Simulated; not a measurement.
Runs of the program on HfS3. Symmetry: P2_1/m, No. 11, monoclinic system. The conventional cell has a = 5.134 Å, b = 3.599 Å, c = 9.169 Å, α = 90.00°, β = 97.56°, γ = 90.00°. Around Hf (site symmetry m) lie 8 S at 2.58 to 2.72 Å. Around S (site symmetry m) lie 1 S at 2.07 Å. S (site symmetry m) has 4 Hf at 2.58 to 2.72 Å as nearest neighbours. Around S (site symmetry m) lie 1 S at 2.07 Å. The cell is a database's computed one.

| task | level | cell | points for each segment of the path | gap on the mesh (eV) | pressure (GPa) | V0 of scaled cells (Å³/atom) | B0 (GPa) | largest force (eV/Å) |
| --- | --- | --- | --- | --- | --- | --- | --- | --- |
| equation of state | LDA | as given | - | - | - | 20.16 | 107 | - |
| single point | PBEsol | atoms moved at random, drawn with an rms of 0.05 Å | - | 1.00 | -0.5 | - | - | 1.07 |
| single point | PBEsol | as given | - | 1.00 | -1.5 | - | - | 0.34 |
| equation of state | PBEsol | as given | - | - | - | 20.67 | (a) | - |
| band structure | PBEsol | as given | 10 | 1.00 | -1.5 | - | - | 0.34 |

Alike in all rows: potentials or basis built-in PAW; no spin polarisation; k mesh 5 × 7 × 3; cutoff (eV) 420; smearing fermi-dirac 0.05 eV.

Problem. Fill in the values left out.

Solution. (a) 101.

Caveats: spin-orbit coupling is left out, which moves the levels of the heavy elements (some runs); the PAW data sets come from PBE, with cores solved anew for the run's functional, which leaves a small shift of forces and pressure (some runs); this functional lacks dispersion, which binds the layers, so the pressure and a relaxed spacing across them are unreliable (some runs); the cell was scaled at fixed shape and fractional positions, which overstates the stiffness of a crystal with free parameters, most of all of layers and chains (some runs); odd divisions of the mesh miss points on the zone boundary, where band edges often lie, so the gap on the mesh can be too wide (some runs).

A k mesh can miss the band edges, and the runs leave out spin-orbit coupling on Hf.

Wall time of the runs with 8 atoms in the input: PBEsol single point (2 runs), 7.5 to 16 s each; PBEsol band structure, 24 s; PBEsol equation of state, 38 s; LDA equation of state, 40 s. They ran on 4 threads of Arm Neoverse V1. The times give a sense of scale, and aren't a controlled comparison. The hosts were shared, and the program was a development build.
